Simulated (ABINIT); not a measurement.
## AgI (Iodargyrite) in ABINIT: the effect of functional

Crystal: AgI (Iodargyrite).

```
CELL_PARAMETERS angstrom
4.59000 0.00000 0.00000
-2.29500 3.97506 0.00000
0.00000 0.00000 7.52000
ATOMIC_POSITIONS crystal
I 0.33333 0.66667 0.50000
I 0.66667 0.33333 0.00000
Ag 0.33333 0.66667 0.13000
Ag 0.66667 0.33333 0.63000
```

Alike in all runs:

| Property | Result |
| --- | --- |
| Program | ABINIT 10.8.3 (patched build) |
| Task | band structure |
| k mesh | 7 × 7 × 4 |
| Occupations | fermi-dirac, width 0.05 eV |
| Spin | no spin polarisation |

Task: One run gave: gap on the mesh 1.82 eV; pressure 1.2 GPa. Which functional did it use?
A. LDA
B. PBEsol
C. r2SCAN
D. PBE

Result: C.

| functional | potentials or basis | cutoff | gap on the mesh (eV) | pressure (GPa) |
| --- | --- | --- | --- | --- |
| PBEsol | PseudoDojo NC SR PBEsol v0.4.1 standard | 1116 eV | 1.24 | -0.6 |
| LDA | JTH PAW LDA v2.0 | 463 eV | 1.10 | -2.2 |
| r2SCAN | JTH PAW PBE v2.0 | 544 eV | 1.82 | 1.2 |
| PBE | JTH PAW PBE v2.0 | 463 eV | 1.38 | 2.1 |

Caveats: spin-orbit coupling is left out, which moves the levels of the heavy elements; the PAW data sets were made with another functional, which shifts forces and pressure a little (some runs).

The runs don't all hold the same shells in valence.

Wall-clock times with 4 atoms in the input: LDA band structure, 42 s; PBE band structure, 44 s; r2SCAN band structure, 2.5 min; PBEsol band structure, 5 min. They ran on 4 MPI ranks of Arm Neoverse V1. Launch command: `mpirun --bind-to none -np 4 abinit run.abi > log 2>&1`. This isn't a like-for-like benchmark. The hosts were shared with other jobs, which can slow a run.
